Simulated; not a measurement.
# InP (F-43m): notebook

One crystal, InP, is run at these levels: BLYP, PBE0; tasks: elastic constants, band structure, single point, equation of state.

All numbers are computed with an electronic-structure code; they aren't measurements. Logs are shortened: lines on timing, memory, paths and dates and some standing lists are left out, and cuts for length are marked.

**Measured values to compare with.**

A printed reference work, data compilation reports, for a bulk crystal of InP at 1.6 K: band gap 1.4236 eV (direct).

The runs below are set against these values where they give the same quantity.

**1. The crystal as given**

Symmetry: F-43m, No. 216, cubic system. Conventional cell: a = 5.861 Å, b = 5.861 Å, c = 5.861 Å, α = 90.00°, β = 90.00°, γ = 90.00°. In (site symmetry -43m) is surrounded by 4 P at 2.54 Å. Around P (site symmetry -43m) lie 4 In at 2.54 Å.

**2. Elastic constants, BLYP, spin-orbit coupling, no magnetisation**

run.py reads:

```python
import json

import ase.io
import numpy as np
import spglib
from ase.calculators.calculator import CalculationFailed, Calculator
from ase.stress import full_3x3_to_voigt_6_stress
from ase.units import GPa

import dft as az

class DftCalculator(Calculator):
    implemented_properties = ["energy", "free_energy", "forces", "stress", "magmom"]

    def calculate(self, atoms, properties, system_changes):
        super().calculate(atoms, properties, system_changes)
        structure = atoms.copy()
        structure.set_constraint()
        structure.set_momenta(None)
        structure.set_masses(None)
        outcome = (
            az.Crystal.from_ase(structure)
            .calculation()
            .basis(xc_grid=2)
            .kpoints(5, 5, 5)
            .functional("blyp")
            .pseudopotentials(kind="paw_fr")
            .spin("noncollinear", soc=True)
            .scf(tolerance=2e-10)
            .occupations(method="fixed")
            .forces()
            .stress()
            .run(threads=2)
        )
        if not outcome.report["converged"]:
            raise CalculationFailed("SCF not converged")
        report = outcome.report
        self.results = {
            "free_energy": report["lagrangian_ev"],
            "energy": report["lagrangian_ev"],
            "forces": np.array(report["forces_ev_ang"]),
            "stress": -GPa * full_3x3_to_voigt_6_stress(report["stress_gpa"]),
            "magmom": report["magnetization_mub"],
        }

np.set_printoptions(precision=5, suppress=True, linewidth=110)
atoms = ase.io.read("InP.cif")
cell, frac, numbers = spglib.find_primitive((atoms.cell[:], atoms.get_scaled_positions(), atoms.numbers), symprec=1e-5)
atoms = ase.Atoms(numbers, cell=cell, scaled_positions=frac, pbc=True)
atoms.calc = DftCalculator()
cell = atoms.cell[:].copy()
pairs = [(0, 0), (1, 1), (2, 2), (1, 2), (0, 2), (0, 1)]
C = np.zeros((6, 6))
for j, (a, b) in enumerate(pairs):
    stress = []
    for e in (0.01, -0.01):
        strain = np.eye(3)
        strain[a, b] += e if a == b else e / 2
        strain[b, a] = strain[a, b]
        atoms.set_cell(cell @ strain, scale_atoms=True)
        stress.append(atoms.get_stress())
    C[:, j] = (stress[0] - stress[1]) / (2 * 0.01) / GPa
print("clamped-ion stress-strain coefficients (GPa, Voigt)", C.round(1), sep="\n")
print(f"Voigt bulk modulus {(C[:3, :3].sum()) / 9:.1f} GPa")
json.dump({"C": C.tolist()}, open("results.json", "w"))
```

InP.cif reads:

```cif
data_InP
_cell_length_a 5.86100000
_cell_length_b 5.86100000
_cell_length_c 5.86100000
_cell_angle_alpha 90.00000000
_cell_angle_beta 90.00000000
_cell_angle_gamma 90.00000000
_space_group_name_H-M_alt 'F-43m'
_space_group_name_Hall 'F -4 2 3'
_space_group_IT_number 216
loop_
_space_group_symop_operation_xyz
'x,y,z'
'y,-x,-z'
'-x,-y,z'
'-y,x,-z'
'x,-y,-z'
'y,x,z'
'-x,y,-z'
'-y,-x,z'
'z,x,y'
'-z,y,-x'
'z,-x,-y'
'-z,-y,x'
'-z,x,-y'
'z,y,x'
'-z,-x,y'
'z,-y,-x'
'y,z,x'
'-x,-z,y'
'-y,z,-x'
'x,-z,-y'
'-y,-z,x'
'x,z,y'
'y,-z,-x'
'-x,z,-y'
'x,y+1/2,z+1/2'
'y,-x+1/2,-z+1/2'
'-x,-y+1/2,z+1/2'
'-y,x+1/2,-z+1/2'
'x,-y+1/2,-z+1/2'
'y,x+1/2,z+1/2'
'-x,y+1/2,-z+1/2'
'-y,-x+1/2,z+1/2'
'z,x+1/2,y+1/2'
'-z,y+1/2,-x+1/2'
'z,-x+1/2,-y+1/2'
'-z,-y+1/2,x+1/2'
'-z,x+1/2,-y+1/2'
'z,y+1/2,x+1/2'
'-z,-x+1/2,y+1/2'
'z,-y+1/2,-x+1/2'
'y,z+1/2,x+1/2'
'-x,-z+1/2,y+1/2'
'-y,z+1/2,-x+1/2'
'x,-z+1/2,-y+1/2'
'-y,-z+1/2,x+1/2'
'x,z+1/2,y+1/2'
'y,-z+1/2,-x+1/2'
'-x,z+1/2,-y+1/2'
'x+1/2,y,z+1/2'
'y+1/2,-x,-z+1/2'
'-x+1/2,-y,z+1/2'
'-y+1/2,x,-z+1/2'
'x+1/2,-y,-z+1/2'
'y+1/2,x,z+1/2'
'-x+1/2,y,-z+1/2'
'-y+1/2,-x,z+1/2'
'z+1/2,x,y+1/2'
'-z+1/2,y,-x+1/2'
'z+1/2,-x,-y+1/2'
'-z+1/2,-y,x+1/2'
'-z+1/2,x,-y+1/2'
'z+1/2,y,x+1/2'
'-z+1/2,-x,y+1/2'
'z+1/2,-y,-x+1/2'
'y+1/2,z,x+1/2'
'-x+1/2,-z,y+1/2'
'-y+1/2,z,-x+1/2'
'x+1/2,-z,-y+1/2'
'-y+1/2,-z,x+1/2'
'x+1/2,z,y+1/2'
'y+1/2,-z,-x+1/2'
'-x+1/2,z,-y+1/2'
'x+1/2,y+1/2,z'
'y+1/2,-x+1/2,-z'
'-x+1/2,-y+1/2,z'
'-y+1/2,x+1/2,-z'
'x+1/2,-y+1/2,-z'
'y+1/2,x+1/2,z'
'-x+1/2,y+1/2,-z'
'-y+1/2,-x+1/2,z'
'z+1/2,x+1/2,y'
'-z+1/2,y+1/2,-x'
'z+1/2,-x+1/2,-y'
'-z+1/2,-y+1/2,x'
'-z+1/2,x+1/2,-y'
'z+1/2,y+1/2,x'
'-z+1/2,-x+1/2,y'
'z+1/2,-y+1/2,-x'
'y+1/2,z+1/2,x'
'-x+1/2,-z+1/2,y'
'-y+1/2,z+1/2,-x'
'x+1/2,-z+1/2,-y'
'-y+1/2,-z+1/2,x'
'x+1/2,z+1/2,y'
'y+1/2,-z+1/2,-x'
'-x+1/2,z+1/2,-y'
loop_
_atom_site_label
_atom_site_type_symbol
_atom_site_symmetry_multiplicity
_atom_site_Wyckoff_symbol
_atom_site_fract_x
_atom_site_fract_y
_atom_site_fract_z
_atom_site_occupancy
In1 In 4 a 0.0000000000 0.0000000000 0.0000000000 1
P1 P 4 c 0.2500000000 0.2500000000 0.2500000000 1
```

Potentials or basis: built-in PAW.

Started as:

```console
$ python run.py
```

Standard output:

```text
DeckWarning: basis.ecutwfc = 420 eV, auto-derived from the records' recommended cutoffs: set by In (normal level)
PlacementWarning: RAYON_NUM_THREADS=2 ignored (pool sized by the plan → 2); use plan(threads=…)
clamped-ion stress-strain coefficients (GPa, Voigt)
[[106.9  66.7  66.7   0.   -0.   -0. ]
 [ 66.7 106.9  66.7   0.   -0.   -0. ]
 [ 66.7  66.7 106.9   0.   -0.   -0. ]
 [  0.   -0.    0.   73.4  -0.   -0. ]
 [ -0.    0.    0.   -0.   73.4   0. ]
 [  0.   -0.    0.    0.    0.   73.4]]
Voigt bulk modulus 80.1 GPa
```

engine_input.yaml:

```text
crystal:
  lattice:
    - [0.0, 2.9305, 2.9305]
    - [2.959805, 0.0, 2.9305]
    - [2.959805, 2.9305, 0.0]
  atoms:
    - { symbol: In, position: [0.0, 0.0, 0.0] }
    - { symbol: P, position: [0.25, 0.25, 0.25] }
basis:
  xc_grid: 2
kpoints:
  mp_grid:
    grid: [5, 5, 5]
hamiltonian:
  xc: blyp
  pseudopotentials:
    kind: paw_fr
magnetization:
  noncollinear: true
  spin_orbit: true
scf:
  convergence:
    dr2_threshold: 2.0e-10
  occupations:
    method: fixed
output:
  forces: true
  stress: true
```

It took 22 s on 2 threads of Intel Xeon 6975P-C (Granite Rapids), shared host; peak memory 0.64 GiB.

What came out:

```
Clamped-ion elastic constants C11, C12, C44 : 107, 67, 73 GPa
Voigt bulk modulus                          : 80 GPa
```

Elastic tensor in Voigt notation (GPa, ions clamped, in the Cartesian axes of the cell as first typed):
```
107  67  67   0   0   0
 67 107  67   0   0   0
 67  67 107   0   0   0
  0   0   0  73   0   0
  0   0   0   0  73   0
  0   0   0   0   0  73
```

Caveat: the k mesh is coarse (spacing up to 0.37 Å⁻¹), so the values aren't converged; the potentials were made for another functional, which shifts forces and pressure.

**3. Band structure, PBE0**

input.yaml reads:

```yaml
crystal:
  lattice:
    - [0.0, 2.9305, 2.9305]
    - [2.9305, 0.0, 2.9305]
    - [2.9305, 2.9305, 0.0]
  atoms:
    - { symbol: In, position: [0.0, 0.0, 0.0] }
    - { symbol: P, position: [0.75, 0.75, 0.75] }
hamiltonian:
  xc: pbe0
  pseudopotentials: { kind: paw }
kpoints:
  mp_grid: { grid: [5, 5, 5] }
  band_path:
    path:
      - [[0.0, 0.0, 0.0], [0.5, 0.0, 0.5], [0.5, 0.25, 0.75], [0.375, 0.375, 0.75], [0.0, 0.0, 0.0], [0.5, 0.5, 0.5], [0.625, 0.25, 0.625], [0.5, 0.25, 0.75], [0.5, 0.5, 0.5], [0.375, 0.375, 0.75]]
      - [[0.625, 0.25, 0.625], [0.5, 0.0, 0.5]]
    npoints: 4
scf:
  occupations: { method: fermi_dirac, width: 0.05 }
  n_extra_bands: 6
output:
  forces: true
  stress: true
  eigenvalues: true
  fatbands: false
```

Potentials or basis: built-in PAW.

Started as:

```console
$ dft run input.yaml --threads 2 --pin off --max-ram 5632MiB --backend cpu --events-out ev --progress --plain --runs-dir out
```

Standard output:

```text
Warning: output.stress: scf.convergence.dr2_threshold = 1e-7 eV (the SCF's general default) is looser than the 2e-10 eV advised for a printed stress (1e-10 eV for each atom of the cell: 2). What an SCF threshold leaves in a stress goes as its square root, and in the free energy as the threshold itself, and one threshold admits the most on a small cell: of the crystals measured, under no hybrid functional and no lock of the moments, on runs that ended without the residual-converged pass, on stresses that held no estimate of that error, the worst erred by over 100 MPa in a component at 1e-7 eV an atom and by under 5 at 1e-10. Set scf.convergence.dr2_threshold to 2e-10 eV or tighter. The threshold is an SCF's pass mark: one that does not reach it within its budget of iterations ends unconverged, or closes short of it on a stop that the run arms, and scf.convergence.dr2_threshold's page says what that costs each kind of run
Warning: output.stress: scf.exx.energy_threshold = 1e-6 eV is looser than the 2e-8 eV advised for a stress under a hybrid functional (1e-8 eV for each atom of the cell: 2). Every SCF of the exchange loop can meet its threshold on dr2 while the loop round them stops early: no threshold on dr2 bounds what that leaves in the stress. Set scf.exx.energy_threshold to 2e-8 eV or tighter. The threshold is the loop's pass mark: a loop that does not reach it within its budget of cycles ends unconverged, and scf.exx.energy_threshold's page has the law
Warning: RAYON_NUM_THREADS=2 ignored (pool sized by the plan → 2); use --threads N
scf.n_extra_bands = 6 over 9 filled bands (N_el = 18.0): the run solves 15 bands
Engine: dft, x86_64-unknown-linux-gnu
Pseudopotentials: kind: paw
Pseudopotential: In, paw, valence charge 13, recommended cutoff 420 eV (normal), In.paw
Pseudopotential: P, paw, valence charge 5, recommended cutoff 420 eV (normal), P.paw
Functional definition: PBE0
  parameter a = 0.25
  parameter kappa = 0.804
  parameter beta = 0.06672455060314922
  exchange = (1 - a)*pbe_x(kappa = kappa, mu = beta*pi^2/3) + a*exact_x
  correlation = pbe_c(beta = beta)
Crystal: 2 atoms, lattice volume = 50.333 Å³
Basis set: ecut = 420 eV, 941 PW (Γ), exchange–correlation on 60×60×60 points (8 copies of the dense FFT grid, shifted against one another)
Bands: 15, of which v1, the nominal top of the filled ones, is band 9 counted from 1 (8 counted from 0)
Symmetry: 24 space group operations
[... 56 lines left out ...]
  E_xc         = -212.750611
  E_vxc        = -123.661605  (∫ρ·V_xc dr)
  E_exx        = -47.903748  (= α·E_x^exact, valence–valence)
  E_paw        = -4746.396691  (= ΣΔE_a)
  E_vpaw       = -291.122029  (= ΣTr[D̂ρ^β])
  E_aug_tail   = 0.000030  (compensation charges beyond the density's cutoff)
  E_ewald      = -1220.708286
  E_core_change = 0.452009  (= ΣΔE_core)
  E_smearing   = -0.000000  (= −TS)
  E_closure    = 0.000000  (closes the sum)
  Σ components = -6357.961383   (vs F -6357.961383, Δ=0.00e0)
--- Forces (eV/Å), atoms counted from 1 ---
  atom   1  In    -0.00000000     0.00000000     0.00000000
  atom   2  P      0.00000000     0.00000000    -0.00000000
  max |Σ_I F_I| component: 6.48e-17 eV/Å
--- Stress (GPa, compression-positive) ---
        1.336638      -0.000000      -0.000000
        0.000000       1.336638       0.000000
       -0.000000       0.000000       1.336638
  P = ⅓ Tr σ = 1.3366 GPa (13.366 kbar)
--- Band table (eV; the first three rows and the last of 10) ---
  k-point 0: bands = ["-9.7697", "-9.7697", "-9.7697", "-9.6043", "-9.6043", "-6.5872", "6.2430", "6.2430", "6.2430", "8.3888", "11.8457", "11.8457", "11.8457", "16.5116", "17.4403"]
  k-point 1: bands = ["-9.8107", "-9.7526", "-9.7526", "-9.6036", "-9.6036", "-6.1033", "3.3496", "5.7980", "5.7980", "9.5282", "12.4578", "12.4578", "12.5964", "16.4429", "16.4429"]
  k-point 2: bands = ["-9.8727", "-9.7317", "-9.7317", "-9.5952", "-9.5952", "-4.9896", "0.4187", "5.2424", "5.2424", "9.2302", "12.6350", "12.6350", "14.7495", "16.9805", "17.8402"]
  k-point 9: bands = ["-9.9116", "-9.7087", "-9.6803", "-9.6257", "-9.5889", "-4.1897", "0.3301", "2.8618", "3.7593", "11.5696", "11.9366", "12.9536", "15.7743", "16.8411", "18.7364"]
```

Wall time 3.5 min (2 threads of Intel Xeon Platinum 8375C at 2.90GHz (Ice Lake), shared host); peak memory 0.89 GiB.

Results:

| Item | Value |
| --- | --- |
| Free energy | -6357.9614 eV |
| Pressure | 1.3 GPa |
| Band gap on the k mesh | 2.15 eV, direct |
| Band gap along the path | 2.15 eV, direct |

Levels at the corners of the path, in eV from the valence-band top:
```
point  band 5  band 6  band 7  band 8  band 9  band 10  band 11  band 12  band 13  band 14
    Γ  -15.85  -12.83    0.00    0.00    0.00     2.15     5.60     5.60     5.60    10.27
    X  -15.81  -10.24   -6.33   -2.58   -2.58     3.03     3.67    11.14    11.63    11.63
    W  -15.83  -10.15   -6.14   -3.29   -3.22     5.73     6.12     7.21     7.73    12.21
    K  -15.83  -10.25   -6.16   -3.68   -2.16     3.72     5.99     9.26     9.32    10.09
    Γ  -15.85  -12.83    0.00    0.00    0.00     2.15     5.60     5.60     5.60    10.27
    L  -15.84  -10.95   -6.35   -1.08   -1.08     2.93     6.35     6.35     8.72    11.28
    U  -15.83  -10.25   -6.16   -3.68   -2.16     3.72     5.99     9.26     9.32    10.09
    W  -15.83  -10.15   -6.14   -3.29   -3.22     5.73     6.12     7.21     7.73    12.21
    L  -15.84  -10.95   -6.35   -1.08   -1.08     2.93     6.35     6.35     8.72    11.28
    K  -15.83  -10.25   -6.16   -3.68   -2.16     3.72     5.99     9.26     9.32    10.09
    U  -15.83  -10.25   -6.16   -3.68   -2.16     3.72     5.99     9.26     9.32    10.09
    X  -15.81  -10.24   -6.33   -2.58   -2.58     3.03     3.67    11.14    11.63    11.63
```

Caveat: spin-orbit coupling is left out, which moves the levels of the heavy elements; the PAW data sets come from PBE, with cores solved anew for the run's functional, which leaves a small shift of forces and pressure; the thresholds are loose for stress.

(Part 1 of 2 ends here.)
